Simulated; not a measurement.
BiSb: competing structures

These are results of DFT PBE, scalar-relativistic, plane waves, PAW, not measurements. All cells share a 420 eV cutoff and Γ-centred k meshes spaced at most about 0.3 Å⁻¹ (about 0.25 or finer for metals, 2π included). No spin polarisation.

Formation energies are uncorrected and refer to the elements' standard structures at the same level.

Temperature and zero-point effects are left out. The comparison covers the computed candidates alone. These runs have no spin–orbit coupling, which can matter for Bi and Sb. Kohn–Sham gaps at this level usually fall short of measured ones. The missing spin–orbit coupling can work the other way here. The zero gap of Pm-3m, Fd-3m, P6/mmm may come from the functional, which often closes small gaps.

Invented guesses and database cells were relaxed alike, and ends that match in structure were merged. ΔE counts from the first row. Coordination counts Sb atoms around Bi (those within 1.25 times the shortest such distance or 1.15 times the sum of covalent radii; a plus sign parts nearer from farther groups). The ends were matched against large subsets of the Crystallography Open Database and the Materials Project, so a missing match doesn't prove that a structure is unreported.

```
#                                        reached from               type and space group  atoms  Å³/atom  coordination  ΔE (meV/atom)  gap on mesh (eV)       in databases
1                            a Materials Project cell                      R3m (No. 160)      2     34.5        Bi 3+3              0              0.12  Materials Project
2  ordered superstructure of fcc, changed on relaxing  caesium chloride, Pm-3m (No. 221)      2     29.4          Bi 8            184              0.00           no match
3                             NaTl (B32) type (Fd-3m)        NaTl (B32), Fd-3m (No. 227)      4     29.5        Bi 4+6            204              0.00           no match
4                                  CoSn type (P6/mmm)             CoSn, P6/mmm (No. 191)      6     36.0        Bi 4+2            378              0.00           no match
```

The lowest: Space group R3m (No. 160), trigonal, a = 4.485 Å, c = 11.868 Å. Around Sb lie 3 Bi at 3.03 Å and 3 Bi at 3.52 Å; Bi is surrounded by 3 Sb at 3.03 Å and 3 Sb at 3.52 Å. Its energy over the elements is −0.008 eV/atom. The formation energy is too near zero to say whether this cell lies below the elements. Materials Project cells can be hypothetical, and an observed structure of this formula, if there is one, may be missing.

```cif
data_structure
_symmetry_space_group_name_H-M 'R3m:H'
_symmetry_Int_Tables_number 160
_cell_length_a 4.4846
_cell_length_b 4.4846
_cell_length_c 11.8682
_cell_angle_alpha 90.000
_cell_angle_beta 90.000
_cell_angle_gamma 120.000
_cell_volume 206.71
loop_
_atom_site_label
_atom_site_type_symbol
_atom_site_symmetry_multiplicity
_atom_site_Wyckoff_symbol
_atom_site_fract_x
_atom_site_fract_y
_atom_site_fract_z
_atom_site_occupancy
Sb1 Sb 3 a 0.00000 0.00000 0.23306 1
Bi1 Bi 3 a 0.66667 0.33333 0.10027 1
```

The second: Space group Pm-3m (No. 221), cubic, a = 3.889 Å. Around Sb lie 8 Bi at 3.37 Å and 6 Sb at 3.89 Å; Bi is surrounded by 8 Sb at 3.37 Å and 6 Bi at 3.89 Å. Counting Sb atoms around Bi, the first has Bi 3+3 and the second has Bi 8. Cells relaxed within their symmetry can be saddle points.

```
Sb Bi
1.0
     3.88871    0.00000    0.00000
     0.00000    3.88871    0.00000
     0.00000    0.00000    3.88871
Sb Bi
1 1
Direct
  0.00000 0.00000 0.00000
  0.50000 0.50000 0.50000
```

Some candidate types were left out of the draw beforehand, so a known form may be missing.
